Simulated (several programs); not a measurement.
# NaCuO2 (C2/m) from semi-empirical methods to plane-wave DFT

NaCuO2 (C2/m) from a database of computed structures, relaxed with r2SCAN in the unnamed code, was computed with several methods. The symmetry is C2/m (No. 12, monoclinic); a = 6.390 Å, b = 2.729 Å, c = 6.076 Å, β = 120.8° in the conventional setting, 11.38 Å³ an atom. Na has 6 O at 2.35–2.38 Å; Cu has 4 O at 1.83 Å; O has 2 Cu at 1.83 Å and 3 Na at 2.35–2.38 Å. Spin-unpolarised throughout; all numbers are computed.

```cif
data_structure
_symmetry_space_group_name_H-M 'P 1'
_symmetry_Int_Tables_number 1
_cell_length_a 3.4741
_cell_length_b 3.4741
_cell_length_c 6.0765
_cell_angle_alpha 118.069
_cell_angle_beta 118.069
_cell_angle_gamma 46.257
_cell_volume 45.52
loop_
_atom_site_label
_atom_site_type_symbol
_atom_site_fract_x
_atom_site_fract_y
_atom_site_fract_z
_atom_site_occupancy
Na1 Na 0.00000 0.00000 0.50000 1
Cu1 Cu 0.00000 0.00000 0.00000 1
O1 O 0.56811 0.56811 0.22707 1
O2 O 0.43189 0.43189 0.77293 1
```

Gaps and times are for a single point on this cell; volume and bulk modulus come from each method's own relaxation or energy curve at fixed shape, which is too stiff where a cell has free coordinates or axes. Times are rough, from shared hosts (Arm Neoverse N1; Arm Neoverse V1), and each method has its own mesh and cell size. A double dagger marks a value from a curve with shape and coordinates held. A star marks a curve whose lowest point is an end point. PM7 (MOPAC), GFN1-xTB (tblite), GFN2-xTB (tblite) treat a cluster of cells at its zone centre, which samples few k points: where these miss a band edge, the gap comes out too large for that reason alone. Gaps from k meshes are read at a limited set of points (mesh, symmetry points, PBE's band edges), so each method's own least gap may be somewhat smaller. xTB and the PM methods were fitted mostly to molecules, and can miss a solid's gap by electronvolts. Minimal bases can be far off for gaps. Times of the plane-wave ladder aren't listed, since it ran on unlike processors and cards. GLLB-SC's gap includes the derivative discontinuity. d marks a direct gap, i an indirect one (no mark: not told apart), a dash a value that wasn't computed or didn't pass its checks.

| method | kind | gap (eV) | own volume (Å³/atom) | bulk modulus (GPa) | atoms computed | processor time |
| --- | --- | --- | --- | --- | --- | --- |
| PBEsol | semilocal | – | 11.56 | – | 4 | – |
| light PBE (260 eV and a coarse mesh) | light plane-wave | 0.60 i | – | – | 4 | 1.7 s |
| GFN1-xTB (tblite) | tight binding | 1.54 | 12.65*‡ | 73*‡ | cluster | – |
| PBE | semilocal | 0.51 i | 12.20 | 106‡ | 4 | – |
| GFN2-xTB (tblite) | tight binding | 1.78 | – | – | cluster | – |
| LDA | semilocal | 0.37 i | 10.82 | – | 4 | – |
| PBE/SZV (CP2K) | small basis | 0.27 i | 12.72*‡ | 103*‡ | 4 | – |
| r2SCAN | semilocal | 0.86 i | 11.38 | 128‡ | 4 | – |
| GLLB-SC (GPAW) | model potential | 1.63 | – | – | 4 | – |
| PBE/DZVP (CP2K) | small basis | 0.63 i | 12.14‡ | 109‡ | 4 | – |
| PBE/single zeta (GPAW) | small basis | 0.16 i | – | – | 4 | – |
| PM7 (MOPAC) | semi-empirical | 8.79 | – | – | cluster | – |
| PBE0 | hybrid | 3.28 i | – | – | 4 | – |
| HSE06 | hybrid | 2.52 i | 11.57 | – | 4 | – |
| r2SCANh | hybrid | 1.93 i | – | – | 4 | – |
| DDH-PBE0 | hybrid | 2.49 i | – | – | 4 | – |

Against HSE06 (2.52 eV) and with closed or daggered gaps left aside, the nearest gap at the points sampled is that of DDH-PBE0 (-0.03 eV) and the farthest that of PM7 (MOPAC) (+6.27 eV). HSE06 is only a yardstick of convenience, and nearness to it can be luck.

Volumes against r2SCAN's: PBEsol +1.6 %, PBE +7.2 %, LDA -4.9 %, HSE06 +1.7 %.
